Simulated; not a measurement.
# MgCd: a single-point run

Aim: a sound single-point run of MgCd. The structure is shown as the input types it.

Program: an electronic-structure code. Level of theory: DFT, PBE, all-electron LAPW, scalar-relativistic. These are calculated values, not measurements.

## 1. Starting point

Symmetry: Pmma, No. 51, orthorhombic system. Conventional cell: a = 5.005 Å, b = 3.227 Å, c = 5.277 Å, α = 90.00°, β = 90.00°, γ = 90.00°. Mg (site symmetry mm2) is surrounded by 8 Cd at 3.07 to 3.12 Å and 4 Mg at 3.15 to 3.23 Å. Around Cd (site symmetry mm2) lie 8 Mg at 3.07 to 3.12 Å and 4 Cd at 3.12 to 3.23 Å.

Coordinates:

```
Mg Cd
1.0
     5.00510    0.00000    0.00000
     0.00000    3.22710    0.00000
     0.00000    0.00000    5.27700
Mg Cd
2 2
Direct
  0.25000 0.50000 0.68200
  0.75000 0.50000 0.31800
  0.25000 0.00000 0.17700
  0.75000 0.00000 0.82300
```

## 2. The calculation

The input, input.yaml:

```yaml
crystal:
  lattice:
    - [5.0051, 0.0, 0.0]
    - [0.0, 3.2271, 0.0]
    - [0.0, 0.0, 5.277]
  atoms:
    - { symbol: Mg, position: [0.25, 0.5, 0.682] }
    - { symbol: Mg, position: [0.75, 0.5, 0.318] }
    - { symbol: Cd, position: [0.25, 0.0, 0.177] }
    - { symbol: Cd, position: [0.75, 0.0, 0.823] }
kpoints:
  mp_grid: { grid: [7, 11, 7] }
  band_path:
    path:
      - [0.0, 0.0, 0.0]
      - [0.5, 0.0, 0.0]
      - [0.5, 0.5, 0.0]
      - [0.0, 0.5, 0.0]
      - [0.0, 0.0, 0.0]
      - [0.0, 0.0, 0.5]
      - [0.5, 0.0, 0.5]
      - [0.5, 0.5, 0.5]
      - [0.0, 0.5, 0.5]
    npoints: 14
scf:
  occupations: { method: methfessel_paxton, width: 5.0 }
  max_iter: 60
hamiltonian:
  xc: pbe
  pseudopotentials: { kind: all_electron, lapw: { basis_error: 0.0005 } }
output:
  forces: true
  stress: true
  eigenvalues: true
  populations: true
```

Run with:

```console
$ dft run input.yaml --threads 1 --pin off --max-ram 4096MiB --backend cpu --events-out ev --progress --plain --runs-dir out
```

Q: Will this input give a usable result? If not, why, and what should change?

The program finished normally. Convergence says nothing about whether the input makes sense.

The suspect setting: scf.occupations.method is methfessel_paxton; scf.occupations.width is 5.0. Occupations are smeared over electronvolts, wider than many features of the bands.

Run again and compare: set scf.occupations.method to fermi_dirac and scf.occupations.width to 0.05.

Timing: of two timed runs behind this (inputs of 4 atoms), the shorter needed 99 s of wall time and the longer 3.5 min, on one thread of Arm Neoverse V1. The hosts were shared with other jobs. The program was a development build.
